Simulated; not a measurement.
**ZrPt: one input, then a changed one**

The cell is the one relaxed in the Materials Project (mp-1065995), not relaxed further here; entries there can be hypothetical.

First run: DFT, LDA, PAW with the program's default frozen-core files, scalar-relativistic.

Command: `dft run input.yaml --threads 1 --pin off --max-ram 4096MiB --backend cpu --events-out ev --progress --plain --runs-dir out` The run took 71 s on 1 thread of Arm Neoverse V1 (shared host).

```yaml
crystal:
  lattice:
    - [1.71666256, -5.203407515, 0.0]
    - [1.71666256, 5.203407515, 0.0]
    - [0.0, 0.0, 4.2824315]
  atoms:
    - { symbol: Zr, position: [0.85874984, 0.14125016, 0.75] }
    - { symbol: Zr, position: [0.14125016, 0.85874984, 0.25] }
    - { symbol: Pt, position: [0.59226488, 0.40773512, 0.75] }
    - { symbol: Pt, position: [0.40773512, 0.59226488, 0.25] }
kpoints:
  mp_grid: { grid: [11, 11, 9] }
  band_path:
    path:
      - [0.0, 0.0, 0.0]
      - [-0.5, 0.5, 0.0]
      - [-0.2772103545, 0.7227896455, 0.0]
      - [0.2772103545, 0.2772103545, 0.0]
      - [0.0, 0.0, 0.0]
      - [0.0, 0.0, 0.5]
      - [0.2772103545, 0.2772103545, 0.5]
      - [-0.2772103545, 0.7227896455, 0.5]
      - [-0.5, 0.5, 0.5]
    npoints: 14
scf:
  occupations: { method: fermi_dirac, width: 0.05 }
hamiltonian:
  xc: lda
  pseudopotentials: { kind: paw }
output:
  forces: true
  stress: true
  eigenvalues: true
  efg: { contact_densities: true }
  populations: true
  bader: true
  dos: { projected: true, de: 0.2, e_range: [-14, 8] }
  write_density: true
  write_potential: true
  elf: true
  volumetric_format: npy
```

Result: converged; pressure -7.61 GPa; largest force 0.079 eV/Å; no gap on the k mesh; 7 SCF iterations.

Spin–orbit coupling is left out, though it moves levels of the heavy atoms by tenths of an eV or more.

The input is then changed:

```diff
@@ -28,4 +28,5 @@
   xc: lda
   pseudopotentials: { kind: paw }
+  hubbard: { sites: [{ species: Zr, l: d, u_eff: 2.0 }], double_counting: amf }
 output:
   forces: true
@@ -34,9 +35,4 @@
   efg: { contact_densities: true }
   populations: true
-  bader: true
-  dos: { projected: true, de: 0.2, e_range: [-14, 8] }
-  write_density: true
-  write_potential: true
-  elf: true
-  volumetric_format: npy
+accuracy: low
```

Problem. Predict the outcome of the changed run.

Solution. It converged; pressure -7.58 GPa; largest force 0.084 eV/Å; no gap on the k mesh; 9 SCF iterations.

The results part of its log:

```
SCF 1 converged in 9 iterations: F = -32649.422057 eV  dr2 = 2.06e-8
  greatest PAW one-centre occupation: 1.000 electrons in one spin orbital (limit 2), on the Pt atom at site 3 (counted from 0), in its partial waves of l = 0
NSCF: frozen V_eff on 113 k-points
SCF converged after 9 iterations
Free energy (F): -32649.422057 eV
Harris-Foulkes:  -32649.422057 eV  (|F-HF|=1.43e-8)
Internal energy: -32649.408410 eV  (E = F + TS)
E sigma→0 (E₀):  -32649.415233 eV
Entropy (-TS):   -0.013647 eV (-3.412 meV/atom)
Fermi energy:    17.641118 eV
--- Per-component energies (eV) ---
  E_band       = -598.446755
  E_kinetic    = 1944.692528
  E_local      = -5091.566057  (includes V_loc(G=0)·N_el)
  E_nonlocal   = 576.541486
  E_hartree    = 1860.429774
  E_xc         = -844.444981
  E_vxc        = -990.146860  (∫ρ·V_xc dr)
  E_hubbard    = -0.155784  (on-site DFT+U / exact-exchange correction)
  E_vhub       = -0.311570  (the Hubbard potential's part of the band-sum identity)
  E_paw        = -24053.187478  (= ΣΔE_a)
  E_vpaw       = -758.523876  (= ΣTr[D̂ρ^β])
  E_aug_tail   = 0.000402  (compensation charges beyond the density's cutoff)
  E_ewald      = -7043.386841
  E_core_change = 1.668541  (= ΣΔE_core)
  E_smearing   = -0.013647  (= −TS)
  E_closure    = 0.000000  (closes the sum)
  Σ components = -32649.422057   (vs F -32649.422057, Δ=0.00e0)
DFT+U double counting: amf (around mean field; hamiltonian.hubbard.double_counting)
--- Forces (eV/Å), atoms counted from 1 ---
  atom   1  Zr     0.00000000    -0.05693045     0.00000000
  atom   2  Zr     0.00000000     0.05693045     0.00000000
  atom   3  Pt     0.00000000     0.08385089     0.00000000
  atom   4  Pt     0.00000000    -0.08385089     0.00000000
  max |Σ_I F_I| component: 2.78e-17 eV/Å
--- Stress (GPa, compression-positive) ---
       -6.592949       0.000000       0.000000
        0.000000      -8.094546       0.000000
        0.000000       0.000000      -8.058075
  P = ⅓ Tr σ = -7.5819 GPa (-75.819 kbar)
--- PAW observables at the nuclei: V_zz in 10²¹ V/m², potentials from the cell's mean, atoms counted from 1 ---
  atom   1  Zr V_zz =    -1.348552   η = 0.9861   by run symmetry: allowed
            electrostatic potential = -5933.325606 V   contact ρ = 488386.091426 e/Å³
  atom   2  Zr V_zz =    -1.348552   η = 0.9861   by run symmetry: allowed
            electrostatic potential = -5933.325606 V   contact ρ = 488386.091426 e/Å³
  atom   3  Pt V_zz =   +24.012776   η = 0.3809   by run symmetry: allowed
            electrostatic potential = -16121.238273 V   contact ρ = 12038870.084276 e/Å³
  atom   4  Pt V_zz =   +24.012776   η = 0.3809   by run symmetry: allowed
            electrostatic potential = -16121.238273 V   contact ρ = 12038870.084276 e/Å³
--- Band table (eV; the first three rows and the last of 180) ---
  k-point 0: bands = ["-81.3522", "-81.3501", "-35.5575", "-35.4788", "-35.4711", "-35.4118", "-35.4083", "-35.3932", "-31.4696", "-31.4348", "-9.6318", "-9.6067", "-9.4757", "-9.4326", "-9.3803", "-9.3727", "9.6050", "12.0042", "12.2614", "12.2863", "12.4658", "13.1043", "13.8012", "14.1242", "14.2628", "14.7648", "14.8696", "15.4234", "16.9942", "18.7642", "18.7871", "19.2647", "19.3355", "19.7070", "19.7607", "20.9367"]
  k-point 1: bands = ["-81.3520", "-81.3501", "-35.5574", "-35.4906", "-35.4606", "-35.4120", "-35.4079", "-35.3937", "-31.4674", "-31.4347", "-9.6344", "-9.5996", "-9.4865", "-9.4324", "-9.3832", "-9.3785", "9.7506", "12.0441", "12.0604", "12.5349", "12.6387", "13.1876", "13.7362", "14.2508", "14.3077", "14.8023", "14.8375", "15.0488", "17.3396", "18.3381", "18.7523", "19.1465", "19.2916", "19.3521", "19.7041", "21.0408"]
  k-point 2: bands = ["-81.3514", "-81.3500", "-35.5563", "-35.5063", "-35.4482", "-35.4130", "-35.4067", "-35.3952", "-31.4614", "-31.4346", "-9.6392", "-9.5815", "-9.5135", "-9.4312", "-9.3955", "-9.3911", "10.1679", "11.9686", "12.2062", "12.7252", "13.0484", "13.4197", "13.7022", "14.1613", "14.4430", "14.6557", "14.7543", "14.9517", "17.3703", "17.8963", "18.5406", "18.6562", "18.6790", "19.3324", "19.6940", "20.7527"]
  k-point 179: bands = ["-81.3495", "-81.3482", "-35.5487", "-35.5386", "-35.4261", "-35.4199", "-35.4027", "-35.3999", "-31.4388", "-31.4367", "-9.6964", "-9.6855", "-9.4233", "-9.4220", "-9.4174", "-9.4103", "12.1514", "12.2531", "13.0387", "13.1696", "13.4927", "13.6168", "13.7123", "13.7463", "14.0314", "14.2929", "14.6064", "14.8688", "15.7861", "16.1602", "18.4937", "18.5739", "18.9068", "19.2003", "19.5422", "19.6571"]
Occupation matrices written to <dir>
--- Löwdin populations: 4 sites ---
  site symbol       q [e]
     0     Zr     11.8738
     1     Zr     11.8738
     2     Pt     17.8928
     3     Pt     17.8928
  spilling = 0.007783 (of n_electrons = 60.000000)
```
